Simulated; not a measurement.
# ZrS: one crystal by all-electron and frozen-core methods

Aim: solve ZrS at one geometry with full-potential LAPW, frozen-core PAW and datasets made for this crystal, and see where they agree.

Computed with an electronic-structure code (DFT PBE, scalar-relativistic, unless a step's input says otherwise).

**1. The system as given**

Symmetry: Fm-3m, No. 225, cubic system. Conventional cell: a = 5.247 Å, b = 5.247 Å, c = 5.247 Å, α = 90.00°, β = 90.00°, γ = 90.00°. Zr (site symmetry m-3m) is surrounded by 6 S at 2.62 Å. Around S (site symmetry m-3m) lie 6 Zr at 2.62 Å.

As a file:

```xyz
2
Lattice="0.0000 2.6235 2.6235 2.6235 0.0000 2.6235 2.6235 2.6235 0.0000" Properties=species:S:1:pos:R:3 pbc="T T T"
Zr    0.0000    0.0000    0.0000
S     2.6235    2.6235    2.6235
```

Structure from a Materials Project entry, not relaxed further.

Atoms are numbered in the order of the input: Zr1, S2.

**2. Full-potential LAPW**

Input file input.yaml:

```yaml
crystal:
  lattice:
    - [0.0, 2.623508, 2.623508]
    - [2.623508, 0.0, 2.623508]
    - [2.623508, 2.623508, 0.0]
  atoms:
    - { symbol: Zr, position: [0.0, 0.0, 0.0] }
    - { symbol: S, position: [0.5, 0.5, 0.5] }
kpoints:
  mp_grid: { grid: [11, 11, 11] }
  band_path:
    path:
      - [0.0, 0.0, 0.0]
      - [0.5, 0.0, 0.5]
      - [0.625, 0.25, 0.625]
      - [0.375, 0.375, 0.75]
      - [0.0, 0.0, 0.0]
      - [0.5, 0.5, 0.5]
      - [0.5, 0.25, 0.75]
      - [0.5, 0.0, 0.5]
    npoints: 8
scf:
  occupations: { method: fermi_dirac, width: 0.05 }
hamiltonian:
  xc: pbe
  pseudopotentials: { kind: all_electron, lapw: { basis_error: 0.0005 } }
output:
  forces: true
  stress: true
  eigenvalues: true
  fatbands: true
  populations: true
  dos: { projected: true, de: 0.2, e_range: [-14, 8] }
```

**3. Frozen-core PAW**

Edit input.yaml of step 2 so:

```diff
@@ -25,3 +25,3 @@
   xc: pbe
-  pseudopotentials: { kind: all_electron, lapw: { basis_error: 0.0005 } }
+  pseudopotentials: { kind: paw }
 output:
@@ -30,4 +30,5 @@
   eigenvalues: true
-  fatbands: true
+  efg: { contact_densities: true }
   populations: true
+  bader: true
   dos: { projected: true, de: 0.2, e_range: [-14, 8] }
```

**4. Datasets made for this crystal**

Edit input.yaml of step 3 so:

```diff
@@ -25,3 +25,3 @@
   xc: pbe
-  pseudopotentials: { kind: paw }
+  pseudopotentials: { kind: all_electron, datasets: crystal }
 output:
@@ -31,4 +31 @@
   efg: { contact_densities: true }
-  populations: true
-  bader: true
-  dos: { projected: true, de: 0.2, e_range: [-14, 8] }
```

(Steps that only read results are left out.)

Q: Predict the outcome of this session. Wanted: pressure; gap; Bader charges.

The runs gave:

| quantity | value |
| --- | --- |
| pressure | LAPW -1.29, PAW -1.33, crystal datasets -1.29 GPa |
| gap (LAPW) | none |
| Bader charges (PAW) | Zr1 +1.59, S2 -1.59 e |

The pressure of -1.3 GPa pushes the cell to shrink, with the atoms held in place. Bands cross the Fermi level: the crystal is a metal at this level. Zr 4d carries the largest share, 89 %, of the projected states within 0.3 eV of the Fermi level. The projection holds only the free atom's occupied shells (Zr 5s, Zr 4d, S 3s, S 3p in this range). PAW lies -0.04 GPa from LAPW in pressure.

Run times: 3 timed runs behind this (inputs of 2 atoms) took 10 to 19 s of wall time each, on one thread (processor not recorded). The program was a development build.
